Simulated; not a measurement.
The system is EuCo2P2.

```xyz
5
Lattice="-1.8908 1.8908 5.4350 1.8908 -1.8908 5.4350 1.8908 1.8908 -5.4350" Properties=species:S:1:pos:R:3 pbc="T T T"
Eu    0.0000    0.0000    0.0000
Co    1.8908    0.0000    2.7175
Co    0.0000    1.8908    2.7175
P     0.0000    0.0000    3.8273
P     0.0000    0.0000    7.0426
```

The cell is a database's computed one.

Alike in all runs: program unnamed; functional PBEsol; potentials or basis built-in PAW; cutoff 420 eV (not typed: the program's choice for these potentials); k mesh 10 × 10 × 10; occupations fermi-dirac, width 0.05 eV.

The same cell was started in several ways:

```tsv
start	free energy over the lowest (meV/atom)	net moment (μB)	site or absolute moments (μB)	gap
no spin polarisation	1330.1	-	-	none (metal or under the smearing width)
collinear spin, ferromagnetic start of up to 7 μB	0.0	7.77	Eu +6.67; Co +0.46; P -0.02	none (metal or under the smearing width)
collinear spin, ferromagnetic start of up to 8.5 μB	0.0	7.77	Eu +6.67; Co +0.46; P -0.02	none (metal or under the smearing width)
collinear spin, antiferromagnetic start of up to 7 μB	0.0	7.77	Eu +6.67; Co +0.46; P -0.02	none (metal or under the smearing width)
collinear spin, ferrimagnetic start of up to 7 μB	0.0	7.77	Eu +6.67; Co +0.46; P -0.02	none (metal or under the smearing width)
collinear spin, random start of up to 5.4 μB	3.4	5.95	Eu +6.65; Co -0.43; P -0.03	none (metal or under the smearing width)
```

The spin-polarised runs without a constraint all converged, yet they end up to 3 meV/atom apart: a converged run can sit in a state that isn't the lowest. Allowing spin polarisation gains 1330 meV/atom. A still lower state may exist.

Caveats: without U or exact exchange the f levels are misplaced, which can close gaps and shift moments and volumes; spin-orbit coupling is left out, which moves the levels of the heavy elements (some runs); the starting moments weren't kept (some runs).

Timing: 6 timed runs behind this (PBEsol single point; inputs of 5 atoms) needed 17 to 95 s of wall time each (median 82 s), on one thread of Intel Xeon at 2.3 GHz. Launch command: `dft run input.yaml --threads 1 --pin off --max-ram 3584MiB --backend cpu --events-out ev --progress --plain --runs-dir out`. The hosts were shared with other jobs. The program was a development build.
